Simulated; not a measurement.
**NbC: response to a displaced atom**

NbC is deformed so: atom 1 (Nb) moved by (0.000, 0.000, 0.120) Å. What stress and forces result, by LAPW, PAW and all-electron datasets made for the crystal?

Method: DFT PBE, scalar-relativistic.

## (1) Starting point

It takes space group Fm-3m (No. 225, cubic). Conventional cell: a = 4.400 Å, b = 4.400 Å, c = 4.400 Å, α = 90.00°, β = 90.00°, γ = 90.00°. Nb (site symmetry m-3m) has 6 C at 2.20 Å as nearest neighbours. C (site symmetry m-3m) has 6 Nb at 2.20 Å as nearest neighbours.

Coordinates:

```cif
data_structure
_symmetry_space_group_name_H-M 'P 1'
_symmetry_Int_Tables_number 1
_cell_length_a 3.1113
_cell_length_b 3.1113
_cell_length_c 3.1113
_cell_angle_alpha 60.000
_cell_angle_beta 60.000
_cell_angle_gamma 60.000
_cell_volume 21.30
loop_
_atom_site_label
_atom_site_type_symbol
_atom_site_fract_x
_atom_site_fract_y
_atom_site_fract_z
_atom_site_occupancy
Nb1 Nb 0.00000 0.00000 0.00000 1
C1 C 0.50000 0.50000 0.50000 1
```

Atoms are numbered in the order of the input: Nb1, C2.

## (2) The deformed structure

Space group Fm-3m before, I4mm after.

## (3) Full-potential LAPW

File input.yaml:

```yaml
crystal:
  lattice:
    - [0.0, 2.2, 2.2]
    - [2.2, 0.0, 2.2]
    - [2.2, 2.2, 0.0]
  atoms:
    - { symbol: Nb, position: [0.0272727273, 0.0272727273, -0.0272727273] }
    - { symbol: C, position: [0.5, 0.5, 0.5] }
kpoints:
  mp_grid: { grid: [14, 14, 14] }
scf:
  occupations: { method: fermi_dirac, width: 0.05 }
hamiltonian:
  xc: pbe
  pseudopotentials: { kind: all_electron, lapw: { basis_error: 0.001 } }
output:
  forces: true
  stress: true
  eigenvalues: true
```

## (4) Frozen-core PAW

input.yaml: that of step 3 with these lines changed.

```diff
@@ -14,3 +14,3 @@
   xc: pbe
-  pseudopotentials: { kind: all_electron, lapw: { basis_error: 0.001 } }
+  pseudopotentials: { kind: paw }
 output:
@@ -19 +19,2 @@
   eigenvalues: true
+  efg: { contact_densities: true }
```

## (5) Datasets made for this crystal

input.yaml: that of step 4 with these lines changed.

```diff
@@ -14,3 +14,3 @@
   xc: pbe
-  pseudopotentials: { kind: paw }
+  pseudopotentials: { kind: all_electron, datasets: crystal }
 output:
```

(Steps that only read results are left out.)

Before running it: what results should come out? Wanted: pressure; largest shear or deviatoric stress; force on Nb1 along the move.

The runs gave:

| quantity | value |
| --- | --- |
| pressure | LAPW 21.57, PAW 21.61, crystal datasets 21.58 GPa |
| largest shear or deviatoric stress (LAPW) | 4.84 GPa |
| force on Nb1 along the move | -1.581 eV/Å |

What this shows: Nb1 feels a force against its move, a stiffness of 13.18 eV/Å² with all periodic images moving together. No run of the undeformed cell stands beside it, so the pressure holds what the given cell had before the change. PAW: stress within 0.04 GPa of LAPW, forces within 1 meV/Å. Crystal datasets: stress within 0.01 GPa of LAPW, forces within 1 meV/Å.

Run times: 3 timed runs behind this (inputs of 2 atoms) took 6.1 to 55 s of wall time each, on one thread (processor not recorded). The program was a development build.
